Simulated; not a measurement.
# WB2 (B2W-type): zero-pressure volume and bulk modulus with PBEsol + D3(BJ)

The task here is to estimate one member of a computed series from the others.

Computed with an electronic-structure code (DFT PBEsol + D3(BJ), scalar-relativistic, plane waves, PAW, unless a step's input says otherwise).

1 further run of the same task is left out (set aside as unsound or not needed). Runs told in other sessions of the task aren't counted.

**The structure to begin with**

The structure is hexagonal, space group P6/mmm (No. 191). Conventional cell: a = 2.933 Å, b = 2.933 Å, c = 3.234 Å, α = 90.00°, β = 90.00°, γ = 120.00°. Around B (site symmetry -6m2) lie 3 B at 1.69 Å and 6 W at 2.34 Å. Around W (site symmetry 6/mmm) lie 12 B at 2.34 Å.

Structure file:

```cif
data_structure
_symmetry_space_group_name_H-M 'P 1'
_symmetry_Int_Tables_number 1
_cell_length_a 2.9330
_cell_length_b 2.9330
_cell_length_c 3.2336
_cell_angle_alpha 90.000
_cell_angle_beta 90.000
_cell_angle_gamma 120.000
_cell_volume 24.09
loop_
_atom_site_label
_atom_site_type_symbol
_atom_site_fract_x
_atom_site_fract_y
_atom_site_fract_z
_atom_site_occupancy
B1 B 0.33333 0.66667 0.50000 1
B2 B 0.66667 0.33333 0.50000 1
W1 W 0.00000 0.00000 0.00000 1
```

At PBE, an earlier run found 38.72 GPa for this cell of 8.030 Å³/atom (10×10×8 mesh), a metal on this mesh. The cell is compressed at this level.

The first run:

input.yaml

```yaml
crystal:
  lattice:
    - [2.9329958584, 0.0, 0.0]
    - [-1.4664979292, 2.5400489226, 0.0]
    - [0.0, 0.0, 3.2336311512]
  atoms:
    - { symbol: B, position: [0.3333333333, 0.6666666667, 0.5] }
    - { symbol: B, position: [0.6666666667, 0.3333333333, 0.5] }
    - { symbol: W, position: [0.0, 0.0, 0.0] }
basis:
  ecutwfc: 420
  ecutrho_ratio: 4
kpoints:
  mp_grid: { grid: [10, 10, 8] }
hamiltonian:
  xc: pbesol
  dispersion: d3bj
scf:
  occupations: { method: gaussian, width: 0.05 }
output:
  forces: true
  stress: true
  eigenvalues: true
relax:
  f_tol: 0.02
  max_steps: 40
  cell: { stress_tol: 0.2, fix: [volume] }
```

Started as:

```sh
> dft run input.yaml --threads 4 --pin off --max-ram 8192MiB --backend cpu --events-out ev --progress --plain --runs-dir out
```

Among the steps run: At the given cell; Stepping to 8.994 Å³/atom; Stepping to 8.481 Å³/atom; Stepping to 8.486 Å³/atom; Volume × 0.98 of the new zero; Volume × 1.02 of the new zero; Volume × 0.96 of the new zero; Volume × 1.04 of the new zero.

One table of the session follows, with a row left open; its other results are not shown here.

It belongs to the step «Energy and pressure against volume». 

```
volume (Å³/atom)  energy (meV/atom)  pressure (GPa)
           8.147              16.12           15.77
           8.317                  ?               ?
           8.486               0.00            0.00
           8.656               3.63           -6.76
           8.826              14.06          -12.86
```

**Question.** Estimate the row for volume (Å³/atom) = 8.317.

Worked estimate for «energy (meV/atom)». A straight line through the neighbours (8.147, 16.12) and (8.486, 0.00) gives 16.12 + (0.00 − 16.12) × (8.317 − 8.147) / (8.486 − 8.147) = 8.04; a parabola fitted to 3 rows on both sides gives 4.15.

The run gave: energy (meV/atom): 3.89; pressure (GPa): 7.48. In «energy (meV/atom)» the line misses by +4.15 and the parabola by +0.26.

Run times: 9 of the runs behind this (inputs of 3 atoms) took 1.2 to 4.7 s of wall time each (median 2.2 s), on 4 threads of Arm Neoverse V2. Among them: PBE fixed-volume relaxation, 4.7 s. The hosts were shared, and the program was a development build.
